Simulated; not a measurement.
Crystal: MnRh.

```
Rh Mn
1.0
     2.77893    0.00000    0.00000
     0.00000    2.77893    0.00000
     0.00000    0.00000    3.56000
Rh Mn
1 1
Direct
  0.50000 0.50000 0.50000
  0.00000 0.00000 0.00000
```

| Property | Result |
| --- | --- |
| Program | unnamed code |
| Task | relaxation of cell and atoms |
| Functional | HSE03 |
| Potentials or basis | built-in PAW |
| Cutoff | 420 eV (not typed: the program's choice for these potentials) |
| k mesh | 5 × 5 × 4 |
| Occupations | fermi-dirac, width 0.05 eV |
| Spin | collinear spin, ferromagnetic start |
| Starting moments | [0.6, 4.0] μB |

At the start: volume 13.75 Å³/atom.

Q: How do energy, volume and symmetry change on relaxing?

A: It ends after 13 steps and the volume is 14.78 Å³/atom (+7.5 %); space group P4/mmm (No. 123, to 0.05 Å); moment 5.09 μB per cell.

Step by step:
| step | energy change (eV) | largest force (eV/Å) | volume (Å³) |
| --- | --- | --- | --- |
| 1 | 0.0000 | 0.0000 | 27.49 |
| 2 | -0.2057 | 0.0000 | 29.36 |
| 3 | -0.2882 | 0.0000 | 31.46 |
| 4 | -0.2986 | 0.0000 | 31.34 |
| 5 | -0.4057 | 0.0000 | 29.97 |
| 6 | -0.4452 | 0.0000 | 29.11 |
| 7 | -0.4467 | 0.0000 | 29.24 |
| 8 | -0.4472 | 0.0000 | 29.47 |
| 9 | -0.4473 | 0.0000 | 29.46 |
| 10 | -0.4557 | 0.0000 | 29.46 |
| 11 | -0.4561 | 0.0000 | 29.55 |
| 12 | -0.4561 | 0.0000 | 29.57 |
| 13 | -0.4562 | 0.0000 | 29.57 |

Final structure:
```xyz
2
Lattice="3.1137 0.0000 0.0000 0.0000 3.1137 0.0000 0.0000 0.0000 3.0495" Properties=species:S:1:pos:R:3 pbc="T T T"
Rh    1.5569    1.5569    1.5247
Mn    0.0000    0.0000    0.0000
```

Caveat: the k mesh is coarse (spacing up to 0.45 Å⁻¹), so the values aren't converged, least of all with exact exchange; the magnetic or orbital state may not be the lowest; the plane-wave basis is chosen anew once the cell has moved, so the energies of steps on either side of that aren't comparable; the PAW data sets come from PBE, with cores solved anew for the run's functional, which leaves a small shift of forces and pressure.

Time and hardware: the HSE03 cell relaxation behind this (2 atoms in its input) took 6.9 min on one NVIDIA H100 GPU, with 2 threads of AMD EPYC 7R13 (Zen 3). The host was shared, and the program was a development build.
